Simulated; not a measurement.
Set up this calculation, as the native input.

```
Task                : projected density of states
Functional          : PBEsol
Potentials or basis : built-in PAW
Cutoff              : 420 eV (not typed: the program's choice for these potentials)
k mesh              : 5 × 5 × 7
Occupations         : fermi-dirac, width 0.05 eV
Spin                : no spin polarisation
Hubbard terms       : Hf d U = 1 eV, Ru d U = 1 eV
Hubbard projectors  : ortho-atomic (the default)
Double counting     : fll (the default)
```

HfPRu:

```
Hf Ru P
1.0
     6.39821    0.00000    0.00000
    -3.19910    5.54101    0.00000
     0.00000    0.00000    3.76749
Hf Ru P
3 3 3
Direct
  0.58351 0.00000 0.50000
  0.41649 0.41649 0.50000
  0.00000 0.58351 0.50000
  0.00000 0.24640 0.00000
  0.75360 0.75360 0.00000
  0.24640 0.00000 0.00000
  0.00000 0.00000 0.50000
  0.33333 0.66667 0.00000
  0.66667 0.33333 0.00000
```

The cell comes from a database or a generator and needn't be the stable form of this composition.

One way to write it, as run:

input.yaml

```yaml
crystal:
  lattice:
    - [6.3982067545, 0.0, 0.0]
    - [-3.1991033773, 5.5410095881, 0.0]
    - [0.0, 0.0, 3.76748512]
  atoms:
    - { symbol: Hf, position: [0.58351356, 0.0, 0.5] }
    - { symbol: Hf, position: [0.41648644, 0.41648644, 0.5] }
    - { symbol: Hf, position: [0.0, 0.58351356, 0.5] }
    - { symbol: Ru, position: [0.0, 0.2464013, 0.0] }
    - { symbol: Ru, position: [0.7535987, 0.7535987, 0.0] }
    - { symbol: Ru, position: [0.2464013, 0.0, 0.0] }
    - { symbol: P, position: [0.0, 0.0, 0.5] }
    - { symbol: P, position: [0.3333333333, 0.6666666667, 0.0] }
    - { symbol: P, position: [0.6666666667, 0.3333333333, 0.0] }
hamiltonian:
  xc: pbesol
  pseudopotentials: { kind: paw }
  hubbard:
    sites:
      - { species: Hf, l: d, u_eff: 1.0 }
      - { species: Ru, l: d, u_eff: 1.0 }
kpoints:
  mp_grid: { grid: [5, 5, 7] }
scf:
  occupations: { method: fermi_dirac, width: 0.05 }
  n_extra_bands: 22
output:
  forces: true
  stress: true
  eigenvalues: true
  dos: { projected: true, de: 0.05, nscf_kmesh: { grid: [8, 8, 11] } }
```

Potentials or basis: built-in PAW.

Launch:

```console
$ dft run input.yaml --threads 4 --pin off --max-ram 11264MiB --backend cpu --events-out ev --progress --plain --runs-dir out
```

Results of the run:

```yaml
Pressure: -2.2 GPa
Largest_force: 0.030 eV/Å
Band_gap_on_the_k_mesh: none (metal or under the smearing width)
Density_of_states_at_the_Fermi_level: 6.01 states/eV per cell
```

Caveat: U without spin polarisation on a metal has little footing; the PAW data sets come from PBE, with cores solved anew for the run's functional, which leaves a small shift of forces and pressure; the U is typed as a test and isn't derived for this compound; the density of states is complete only up to the lowest level of the last band computed.

Wall time 37 s on 4 threads of Arm Neoverse V2, on a shared host, peak memory 1.2 GiB.
